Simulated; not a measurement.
# MoPb2O5: the band gap up the ladder of functionals

One table from this session's results is given with a row withheld; the runs are named, their logs left out.

Code: an electronic-structure code. PAW datasets, plane waves. Computed at 0 K without zero-point motion; spin polarisation is off.

## The system as given

The cell was relaxed beforehand with r2SCAN.

It is monoclinic, C2/m (No. 12); conventional cell a = 14.259 Å, b = 5.817 Å, c = 7.357 Å, β = 113.5°, 17.48 Å³ an atom. Near Mo stand 4 O at 1.76–1.79 Å; near Pb stand 5 O at 2.31–2.62 Å; near Pb stand 3 O at 2.31–2.46 Å; near O stand 4 Pb at 2.31 Å; near O stand 1 Mo at 1.77 Å and 1 Pb at 2.57 Å.

As a file:

```cif
data_structure
_symmetry_space_group_name_H-M 'C2/m'
_symmetry_Int_Tables_number 12
_cell_length_a 14.2589
_cell_length_b 5.8169
_cell_length_c 7.3571
_cell_angle_alpha 90.000
_cell_angle_beta 113.535
_cell_angle_gamma 90.000
_cell_volume 559.45
loop_
_atom_site_label
_atom_site_type_symbol
_atom_site_symmetry_multiplicity
_atom_site_Wyckoff_symbol
_atom_site_fract_x
_atom_site_fract_y
_atom_site_fract_z
_atom_site_occupancy
Mo1 Mo 4 i 0.33123 0.50000 0.33942 1
Pb1 Pb 4 i 0.01223 0.50000 0.25452 1
Pb2 Pb 4 i 0.13598 0.00000 0.11328 1
O1 O 4 g 0.00000 0.25297 0.00000 1
O2 O 4 i 0.20085 0.50000 0.30307 1
O3 O 8 j 0.14491 0.24226 0.77959 1
O4 O 4 i 0.41027 0.50000 0.59904 1
```

Set-up of the first run:

Contents of input.yaml:

```yaml
crystal:
  lattice:
    - [7.1294613807, -2.9084259108, 0.0003809143]
    - [7.1294613807, 2.9084259108, 0.0003809143]
    - [-2.9381240118, 0.0, 6.7449671902]
  atoms:
    - { symbol: Mo, position: [0.8312279345, 0.8312279345, 0.3394199544] }
    - { symbol: Mo, position: [0.1687720655, 0.1687720655, 0.6605800456] }
    - { symbol: Pb, position: [0.5122312217, 0.5122312217, 0.2545217233] }
    - { symbol: Pb, position: [0.4877687783, 0.4877687783, 0.7454782767] }
    - { symbol: Pb, position: [0.1359754715, 0.1359754715, 0.1132750384] }
    - { symbol: Pb, position: [0.8640245285, 0.8640245285, 0.8867249616] }
    - { symbol: O, position: [0.7470335282, 0.2529664718, 0.0] }
    - { symbol: O, position: [0.2529664718, 0.7470335282, 0.0] }
    - { symbol: O, position: [0.7008503202, 0.7008503202, 0.3030700205] }
    - { symbol: O, position: [0.2991496798, 0.2991496798, 0.6969299795] }
    - { symbol: O, position: [0.9026500018, 0.3871760405, 0.7795903922] }
    - { symbol: O, position: [0.6128239595, 0.0973499982, 0.2204096078] }
    - { symbol: O, position: [0.910273667, 0.910273667, 0.5990393008] }
    - { symbol: O, position: [0.089726333, 0.089726333, 0.4009606992] }
    - { symbol: O, position: [0.3871760405, 0.9026500018, 0.7795903922] }
    - { symbol: O, position: [0.0973499982, 0.6128239595, 0.2204096078] }
kpoints:
  mp_grid: { grid: [6, 6, 4] }
  band_path:
    path:
      - [[0.0, 0.0, 0.0], [-0.2994968864294, 0.2994968864294, 9.174420417106e-18]]
      - [[-0.7005031135706, -0.2994968864294, 6.751670249309e-17], [-0.5, -0.5, 3.217720603239e-17], [0.0, 0.0, 0.0], [-0.5, -0.5, 0.5], [-0.738809064439, -0.261190935561, 0.5]]
      - [[-0.261190935561, 0.261190935561, 0.5], [1.065780470358e-21, 1.342934076766e-21, 0.5], [0.0, 0.0, 0.0]]
      - [[-0.5, 6.300451374005e-17, 0.5], [0.0, 0.0, 0.0], [-0.5, 6.748831469832e-17, 3.098633702525e-17]]
    npoints: 10
hamiltonian:
  xc: pbe
scf:
  occupations: { method: fermi_dirac, width: 0.02 }
  n_extra_bands: 8
output:
  forces: true
  stress: true
  eigenvalues: true
```

Steps of the session up to this table: PBE band path; r2SCAN; HSE06 at the same geometry; PBE+SOC; PBE0 at the same geometry.

One table of the session follows, with a row left open; its other results are not shown here.

```
  level  gap (eV)
    PBE      2.80
 r2SCAN      3.11
  HSE06      3.78
PBE+SOC      2.75
   PBE0         ?
```

Q: Estimate the row for PBE0 from the others.

As computed: gap (eV): 4.49. In the column «gap (eV)» it is the highest.

Meshes: PBE 6×6×4, r2SCAN 6×6×4, HSE06 4×4×2, PBE+SOC 6×6×4, PBE0 4×4×2

Against HSE06, PBE is short by 0.98 eV, at 74 % of it, and r2SCAN 82 %. PBE0 lies 0.71 eV above HSE06, which differs from it by screening the long-range exchange.

Caveats from the session: Warnings in the runs' records: stress scf threshold loose, stress exchange threshold loose.

Cost: 5 timed runs behind this (inputs of 16 atoms) took 21 s to 4.1 min of wall time each (median 72 s), on one NVIDIA H100 GPU, with 2 threads of AMD EPYC 7R13 (Zen 3). Of these: PBE band structure, 21 s; r2SCAN single point, 72 s; HSE06 single point, 3.6 min; PBE0 single point, 4.1 min. This isn't a like-for-like benchmark. The hosts were shared with other jobs. The program was a development build.
